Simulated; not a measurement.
## An elastic constant from a strain scan in GaP

All numbers below come from DFT PBE, scalar-relativistic, plane waves, PAW. Settings: plane waves to 420 eV, k-mesh 8×8×8 (Γ-centred), Gaussian smearing 0.05 eV. No spin polarisation. Energies are free energies at this smearing, counted from the undisturbed cell; pressure is positive in compression.

Reference structure (relaxed at this level):

```
Ga P
1.0
     0.00000    2.75254    2.75254
     2.75254    0.00000    2.75254
     2.75254    2.75254    0.00000
Ga P
1 1
Direct
  0.00000 0.00000 0.00000
  0.75000 0.75000 0.75000
```

The cell is strained by ε times the Voigt pattern (0, 0, 0, 0, 0, 1) (xx, yy, zz, yz, xz, xy; engineering shear) with fractional coordinates fixed. The cell holds 2 atoms in V0 = 41.71 Å³. The stress column is τ = (1/V0) dE/dε, got from the stress tensor σ (compression positive) at each point as −det(1 + εP) σ : P(1 + εP)⁻¹, with P the pattern as a tensor.

| ε | ΔE (meV/atom) | τ (GPa) |
| --- | --- | --- |
| -0.0875 | 41.711 | -7.383 |
| -0.0750 | 30.582 | -6.302 |
| -0.0625 | 21.199 | -5.233 |
| -0.0500 | 13.547 | -4.174 |
| -0.0375 | 7.613 | -3.124 |
| -0.0250 | 3.380 | -2.079 |
| -0.0125 | 0.845 | -1.039 |
| 0.0000 | 0.000 | 0.000 |
| 0.0125 | 0.845 | 1.039 |
| 0.0250 | 3.380 | 2.079 |
| 0.0375 | 7.613 | 3.124 |
| 0.0500 | 13.547 | 4.174 |
| 0.0625 | 21.199 | 5.233 |
| 0.0750 | 30.582 | 6.302 |
| 0.0875 | 41.711 | 7.383 |
| 0.1000 | ? | ? |

**Question.** Which combination of elastic constants does this scan measure, and how large is it?

**Answer.** For small ε, τ = τ0 + Kε with K = pᵀCp, which for this pattern is C44 in the cubic axes. The parabola through τ at ε = -0.0125, 0 and 0.0125 has slope K = 83 GPa at zero. The energies per cell, E = NΔE, of the same two points give K = 2[E(ε₊)/ε₊ − E(ε₋)/ε₋]/[(ε₊ − ε₋)V0] = 83 GPa, in agreement. These are clamped-ion values.

**Question.** Predict the withheld row at ε = 0.1000 from the harmonic law, and compare.

**Answer.** ΔE = V0(τ0 ε + Kε²/2)/N = 54.073 meV/atom and τ = 8.31 GPa. The calculation gives 54.613 meV/atom and 8.48 GPa, a miss of 1.0 % of the harmonic energy, so the harmonic law still holds here.

Forces appear on the atoms along this scan, and letting them relax would lower the energy and soften the response.

Timing: 9 of the runs behind this (PBE single point; inputs of 2 atoms) took 2.5 to 11 s of wall time each (median 7.8 s), on one thread of Intel Xeon Platinum 8259CL (Skylake/Cascade Lake). Launch command: `dft run input.yaml --threads 1 --pin off --max-ram 2560MiB --backend cpu --events-out ev --progress --plain --runs-dir out`. The hosts were shared, so the times are rough. The program was a development build.
